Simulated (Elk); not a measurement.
# Bands of TiRh

```
CELL_PARAMETERS angstrom
3.11520 0.00000 0.00000
0.00000 3.11520 0.00000
0.00000 0.00000 3.11520
ATOMIC_POSITIONS crystal
Ti 0.50000 0.50000 0.50000
Rh 0.00000 0.00000 0.00000
```

Atoms are numbered in the order listed.

The conventional cell has a = 3.115 Å, b = 3.115 Å, c = 3.115 Å, α = 90.00°, β = 90.00°, γ = 90.00°. Ti (atom 1) is surrounded by 8 Rh at 2.70 Å. Rh (atom 2) is surrounded by 8 Ti at 2.70 Å.

Structure from Materials Project entry mp-11563 (possibly hypothetical), not relaxed further.

Spin polarisation is left out, and whether a magnetic state lies lower isn't shown here.

Theory: DFT, PBE, all-electron APW+lo, Dirac cores, scalar-relativistic bands in Elk 11.2.3 with local patches.

Numerical set-up: a Γ-centred 11×11×11 k mesh, Fermi–Dirac smearing of 0.0272 eV, R·Kmax = 8 on the mean sphere radius, lmax = 10, no spin polarisation; no run of a second program bears this one out, and levels, gaps and moments can depend on Elk's basis and start.

Points in fractions of the reciprocal vectors of this cell: Γ (0, 0, 0), X (0, 0.5, 0), M (0.5, 0.5, 0), R (0.5, 0.5, 0.5). The path joins them by straight lines in the order Γ–X–M–Γ–R–X–R–M; legs that retrace an earlier one aren't tabulated. Energies are in eV from the Fermi level.

Problem. List the levels at X between -14 and 8 eV.

Solution. -4.75, -3.89, -3.55, -2.62 (×2), -1.69, -1.10, 0.29 (×2), 0.50, 1.50, 3.04.

Problem. List the levels at R between -14 and 8 eV.

Solution. -4.01 (×3), -1.80 (×3), -0.78 (×2), 2.37 (×2).

Problem. List the levels at Γ between -14 and 8 eV.

Solution. -7.49, -5.14 (×2), -2.34 (×3), 0.76 (×2), 2.41 (×3).

Problem. What is the band gap?

Solution. none: with an odd electron count and no spin polarisation the bands can't all be full, a metal in this set-up (spin order or a larger cell could open a gap).

The Elk run behind this (2 atoms in its input) needed 84 s (wall time) on one thread of Arm Neoverse N1. Launch command: `OMP_NUM_THREADS=1 elk`. The host was shared with other jobs.
